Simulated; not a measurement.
SnS:

```
Sn S
1.0
     0.00000    3.26514    3.26514
     3.26514    0.00000    3.26514
     3.26514    3.26514    0.00000
Sn S
1 1
Cartesian
  0.0000 0.0000 0.0000
  1.6326 1.6326 1.6326
```

Measurements of this composition are mostly on another form, of space group No. 62.

Base run:

* Program: an electronic-structure code
* Functional: HSE06 form with a typed share of exact exchange
* Potentials or basis: built-in PAW
* Cutoff: 420 eV (not typed: the program's choice for these potentials)
* k mesh: 4 × 4 × 4
* Occupations: fermi-dirac, width 0.05 eV
* Spin: no spin polarisation

Its results: band gap on the k mesh 0.33 eV, indirect (least direct gap 0.92 eV); pressure -0.4 GPa.

Task: After a change of settings the same cell gave: band gap on the k mesh 1.04 eV, indirect (least direct gap 1.72 eV); pressure -1.2 GPa. Which change was it?
A. share of exact exchange from 0.1 to 0.05
B. share of exact exchange from 0.1 to 0.3
C. share of exact exchange from 0.1 to 0.4
D. share of exact exchange from 0.1 to 0.5

Result: D.

Caveats: spin-orbit coupling is left out, which moves the levels of the heavy elements; the PAW data sets come from PBE, with cores solved anew for the run's functional, which leaves a small shift of forces and pressure; the thresholds are loose for stress.

Run times: 8 timed runs behind this (inputs of 2 atoms) needed 13 to 18 s of wall time each (median 16 s), on 2 threads of AMD EPYC 7R32 (Zen 2) or Intel Xeon Platinum 8259CL (Skylake/Cascade Lake). Launch command: `dft run input.yaml --threads 2 --pin off --max-ram 5632MiB --backend cpu --events-out ev --progress --plain --runs-dir out`. The hosts were shared, so the times are rough. The program was a development build.
